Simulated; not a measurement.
# YVO4 (I4_1/amd): reference runs, part 2 of 2

**3. Single point, PBEsol, collinear spin, ferromagnetic start (atoms moved at random, drawn with an rms of 0.05 Å)**

Input file input.yaml:

```yaml
crystal:
  lattice:
    - [-3.55, 3.55, 3.135]
    - [3.55, -3.55, 3.135]
    - [3.55, 3.55, -3.135]
  atoms:
    - { symbol: "Y", position: [0.748358, 0.253128, 0.510417] }
    - { symbol: "Y", position: [-0.003446, -0.003449, -0.000944] }
    - { symbol: V, position: [0.241117, 0.740363, 0.496947], spin: 2.0 }
    - { symbol: V, position: [0.504067, 0.505308, 0.004454], spin: 2.0 }
    - { symbol: O, position: [0.645724, 0.836658, 0.181025] }
    - { symbol: O, position: [0.590387, 0.905086, 0.69225] }
    - { symbol: O, position: [0.648541, 0.464272, 0.805816] }
    - { symbol: O, position: [0.225699, 0.903808, 0.315607] }
    - { symbol: O, position: [0.103926, 0.795227, 0.692394] }
    - { symbol: O, position: [0.160516, 0.346033, 0.808504] }
    - { symbol: O, position: [0.09981, 0.412119, 0.317101] }
    - { symbol: O, position: [0.539818, 0.350014, 0.190891] }
hamiltonian:
  xc: pbesol
  pseudopotentials: { kind: paw }
magnetization:
  spin_polarized: true
kpoints:
  mp_grid: { grid: [6, 6, 6] }
scf:
  occupations: { method: fermi_dirac, width: 0.05 }
output:
  forces: true
  stress: true
  eigenvalues: true
  write_density: true
  write_potential: true
  elf: true
  volumetric_format: npy
```

Potentials or basis: built-in PAW.

The run is started by

```bash
$ dft run input.yaml --threads 4 --pin off --max-ram 11264MiB --backend cpu --events-out ev --progress --plain --runs-dir out
```

Output:

```text
Warning: RAYON_NUM_THREADS=4 ignored (pool sized by the plan → 4); use --threads N
Engine: dft, aarch64-unknown-linux-gnu
Pseudopotentials: kind: paw
Pseudopotential: Y, paw, valence charge 11, recommended cutoff 420 eV (normal), Y.paw
Pseudopotential: V, paw, valence charge 13, recommended cutoff 420 eV (normal), V.paw
Pseudopotential: O, paw, valence charge 6, recommended cutoff 420 eV (normal), O.paw
Functional definition: PBEsol
  exchange = pbesol_x
  correlation = pbesol_c
Crystal: 12 atoms, lattice volume = 158.035 Å³
Basis set: ecut = 420 eV, 3063 PW (Γ), exchange–correlation on 80×80×80 points (8 copies of the dense FFT grid, shifted against one another)
Bands: 62, of which v1, the nominal top of the filled ones, is band 48 counted from 1 (47 counted from 0)
Symmetry: 1 space group operations
Space group: P1 (ITA 1), of the structure as read, at distance tolerance 5.4e-5 Å
Magnetic group: BNS 1.1 (UNI 1), of the structure as read, at distance tolerance 5.4e-5 Å
k-points: 112 of 216 (time reversal used)
Non-local potential: Y, projectors of the file, l = 0: 3, l = 1: 2, l = 2: 2, l = 3: 1
Non-local potential: V, projectors of the file, l = 0: 3, l = 1: 2, l = 2: 3, l = 3: 1
Non-local potential: O, projectors of the file, l = 0: 2, l = 1: 2, l = 2: 1
[... 50 lines left out ...]
  E_vpaw       = -785.740101  (= ΣTr[D̂ρ^β])
  E_aug_tail   = 0.020287  (compensation charges beyond the density's cutoff)
  E_ewald      = -6233.045434
  E_core_change = 0.879207  (= ΣΔE_core)
  E_smearing   = -0.000000  (= −TS)
  E_closure    = -0.000000  (closes the sum)
  Σ components = -17862.556585   (vs F -17862.556585, Δ=0.00e0)
--- Forces (eV/Å), atoms counted from 1 ---
  atom   1  Y     -0.26257201    -0.05805038    -0.32133967
  atom   2  Y     -0.10615840    -0.04538123     0.19687389
  atom   3  V      1.67904925     1.14576906     3.04563377
  atom   4  V     -1.96187181    -0.42348310    -1.53418067
  atom   5  O      3.65537236     0.13121065     3.62673016
  atom   6  O     -0.13310586     1.57904158     2.02824817
  atom   7  O     -1.56198239     0.20253443     2.51908048
  atom   8  O     -0.04071338    -2.77387105     2.52557321
  atom   9  O      2.69048611    -0.10370498    -3.21280452
  atom  10  O      0.18737552    -1.80155345    -2.41112697
  atom  11  O     -4.26197626    -0.01403297    -4.07515713
  atom  12  O      0.11610119     2.16152266    -2.38752519
  max |Σ_I F_I| component: 5.53e-6 eV/Å
--- Stress (GPa, compression-positive) ---
       12.799943      -0.225457       2.541881
       -0.225457       4.947659      -1.417618
        2.541881      -1.417618      11.506769
  P = ⅓ Tr σ = 9.7515 GPa (97.515 kbar)
--- Band table (eV; the first three rows and the last of 224) ---
  k-point 0 ↑: bands = ["-56.5249", "-56.4688", "-33.7622", "-33.6619", "-30.8743", "-30.8459", "-30.7234", "-30.7067", "-30.6566", "-30.5539", "-14.1163", "-14.0729", "-13.9750", "-13.8266", "-13.8062", "-13.7710", "-10.3869", "-9.7570", "-9.3573", "-9.3508", "-9.2289", "-9.1597", "-9.0576", "-8.9228", "2.0728", "2.3583", "2.3867", "2.4878", "2.6574", "3.0087", "3.1912", "3.3284", "3.4551", "3.6031", "3.8036", "3.8794", "3.9133", "4.0389", "4.2358", "5.0004", "5.0773", "5.1979", "5.7561", "5.8810", "5.9044", "6.0023", "6.0473", "6.4602", "9.6689", "10.7173", "10.9021", "10.9507", "11.5381", "12.1307", "12.2294", "12.4129", "12.5333", "12.6663", "12.8943", "13.4638", "13.6345", "13.6574"]
  k-point 1 ↑: bands = ["-56.5249", "-56.4688", "-33.7619", "-33.6622", "-30.8743", "-30.8458", "-30.7234", "-30.7067", "-30.6566", "-30.5540", "-14.1150", "-14.0678", "-13.9570", "-13.8726", "-13.8181", "-13.7503", "-10.2950", "-9.7428", "-9.4227", "-9.3157", "-9.2540", "-9.1494", "-9.0978", "-8.9427", "2.1140", "2.3828", "2.4126", "2.5444", "2.7230", "2.9355", "3.0974", "3.2426", "3.4130", "3.6624", "3.7738", "3.8769", "3.9903", "4.0839", "4.3272", "5.0453", "5.1318", "5.2605", "5.6286", "5.7726", "5.8995", "5.9331", "6.0071", "6.4020", "9.8414", "10.6693", "10.7749", "11.0244", "11.5556", "12.0631", "12.1079", "12.3701", "12.5807", "12.7751", "13.0018", "13.3369", "13.4776", "13.6510"]
  k-point 2 ↑: bands = ["-56.5249", "-56.4688", "-33.7613", "-33.6628", "-30.8744", "-30.8458", "-30.7234", "-30.7067", "-30.6565", "-30.5540", "-14.1025", "-14.0366", "-13.9971", "-13.8846", "-13.8428", "-13.7419", "-10.0563", "-9.7143", "-9.4575", "-9.3732", "-9.3371", "-9.2502", "-9.0732", "-8.9572", "2.2414", "2.4399", "2.5320", "2.6143", "2.7403", "2.8590", "2.9381", "3.0857", "3.2658", "3.7627", "3.8375", "3.9485", "4.0216", "4.2606", "4.4845", "4.9245", "5.2671", "5.3807", "5.4597", "5.6192", "5.7209", "5.8553", "5.9934", "6.2547", "10.2318", "10.5502", "10.6231", "11.1621", "11.6967", "11.8607", "11.9123", "12.0630", "12.6321", "12.7277", "13.0613", "13.3863", "13.4893", "13.5018"]
  k-point 111 ↓: bands = ["-56.5249", "-56.4688", "-33.7610", "-33.6631", "-30.8743", "-30.8458", "-30.7236", "-30.7065", "-30.6567", "-30.5539", "-14.1372", "-14.0939", "-13.9451", "-13.8665", "-13.7912", "-13.7541", "-10.0767", "-9.9852", "-9.3878", "-9.2871", "-9.2545", "-9.1584", "-9.1036", "-8.9690", "2.2804", "2.4142", "2.5458", "2.5683", "2.7355", "2.7948", "3.4391", "3.4726", "3.6187", "3.6910", "3.7479", "4.0443", "4.2304", "4.2584", "4.3944", "4.4280", "5.2665", "5.3583", "5.3854", "5.3965", "5.4131", "5.4908", "5.6108", "5.7783", "10.7058", "10.7571", "11.1136", "11.2238", "12.0322", "12.2066", "12.2230", "12.2913", "12.7856", "12.8979", "12.9713", "13.0807", "13.3424", "13.5342"]
```

rho_z.tsv:

```text
# z_ang	rho[e/angstrom^3]	rho_spin[e/angstrom^3]
# format = dft-planar-average/11
# lattice	-3.550000000	3.550000000	3.135000000
# lattice	3.550000000	-3.550000000	3.135000000
# lattice	3.550000000	3.550000000	-3.135000000
# sites	12
# site	39	0.053913850	3.570046850	1.539501315
# site	39	-0.003361850	-0.003340550	-0.018656385
# site	23	3.536485150	-0.008161450	1.519010955
# site	23	0.020217250	0.011406150	3.150427335
# site	8	1.320454450	-0.035176950	4.079754195
# site	8	3.574668950	1.340306050	2.518104105
# site	8	2.206491850	3.514801750	0.962435595
# site	8	3.527691800	-1.286882100	2.551576500
# site	8	4.912117250	0.003880150	0.648189465
# site	8	3.528774550	2.211603850	-0.946628925
# site	8	2.234405500	0.017011600	0.610785780
# site	8	0.003858850	1.351467250	2.191180035
0.000000	7.024746e-1	8.121436e-8
0.147972	6.922993e-1	7.459877e-8
0.295944	6.470895e-1	5.070511e-8
0.443917	5.891594e-1	2.147028e-8
0.591889	5.495590e-1	-1.172355e-9
0.739861	5.449900e-1	-1.242483e-8
[... 32 lines left out ...]
5.622943	6.124920e-1	4.025351e-8
5.770915	6.725973e-1	6.729907e-8
```

It took 2.4 min on 4 threads of Arm Neoverse V1, shared host; peak memory 1.6 GiB.

What came out:

```
Free energy            : -17862.5566 eV
Pressure               : 9.8 GPa
Largest force          : 5.897 eV/Å
Band gap on the k mesh : 3.21 eV, direct
Net moment             : 0.00 μB per cell
Absolute moment        : 0.00 μB per cell
```

Forces on the atoms (eV/Å):
```
Y   -0.263 -0.058 -0.321
Y   -0.106 -0.045  0.197
V    1.679  1.146  3.046
V   -1.962 -0.423 -1.534
O    3.655  0.131  3.627
O   -0.133  1.579  2.028
O   -1.562  0.203  2.519
O   -0.041 -2.774  2.526
O    2.690 -0.104 -3.213
O    0.187 -1.802 -2.411
O   -4.262 -0.014 -4.075
O    0.116  2.162 -2.388
```

Stress tensor (GPa, compression positive):
```
12.80 -0.23  2.54
-0.23  4.95 -1.42
 2.54 -1.42 11.51
```

Levels at points of the mesh, in eV from the valence-band top:
Spin up:
```
              k point  band 46  band 47  band 48  band 49  band 50  band 51
   (0.00, 0.00, 0.00)    -0.46    -0.41     0.00     3.21     4.26     4.44
  (0.00, 0.00, -0.50)    -0.74    -0.43    -0.32     3.90     4.03     4.42
  (0.00, -0.50, 0.00)    -0.83    -0.25    -0.20     4.11     4.17     4.22
 (0.00, -0.50, -0.50)    -0.83    -0.28    -0.24     4.13     4.16     4.20
  (-0.50, 0.00, 0.00)    -0.74    -0.30    -0.22     4.14     4.20     4.23
 (-0.50, 0.00, -0.50)    -0.69    -0.25    -0.20     4.15     4.21     4.25
 (-0.50, -0.50, 0.00)    -0.78    -0.40    -0.35     3.95     4.00     4.44
(-0.50, -0.50, -0.50)    -0.97    -0.85    -0.68     4.25     4.30     4.65
```
Spin down:
| k point | band 44 | band 45 | band 46 | band 47 | band 48 | band 49 | band 50 | band 51 | band 52 | band 53 |
| --- | --- | --- | --- | --- | --- | --- | --- | --- | --- | --- |
| (0.00, 0.00, 0.00) | -0.58 | -0.56 | -0.46 | -0.41 | 0.00 | 3.21 | 4.26 | 4.44 | 4.49 | 5.08 |
| (0.00, 0.00, -0.50) | -0.86 | -0.79 | -0.74 | -0.43 | -0.32 | 3.90 | 4.03 | 4.42 | 4.54 | 5.22 |
| (0.00, -0.50, 0.00) | -1.04 | -0.85 | -0.83 | -0.25 | -0.20 | 4.11 | 4.17 | 4.22 | 4.45 | 5.39 |
| (0.00, -0.50, -0.50) | -1.08 | -0.85 | -0.83 | -0.28 | -0.24 | 4.13 | 4.16 | 4.20 | 4.42 | 5.29 |
| (-0.50, 0.00, 0.00) | -1.16 | -0.81 | -0.74 | -0.30 | -0.22 | 4.14 | 4.20 | 4.23 | 4.50 | 5.21 |
| (-0.50, 0.00, -0.50) | -1.12 | -0.91 | -0.69 | -0.25 | -0.20 | 4.15 | 4.21 | 4.25 | 4.56 | 5.28 |
| (-0.50, -0.50, 0.00) | -0.88 | -0.79 | -0.78 | -0.40 | -0.35 | 3.95 | 4.00 | 4.44 | 4.52 | 5.24 |
| (-0.50, -0.50, -0.50) | -1.06 | -1.05 | -0.97 | -0.85 | -0.68 | 4.25 | 4.30 | 4.65 | 4.76 | 5.57 |

Caveat: the pressure holds a Pulay correction of +0.6 GPa for the finite cutoff; the PAW data sets come from PBE, with cores solved anew for the run's functional, which leaves a small shift of forces and pressure; the starting moments weren't kept.
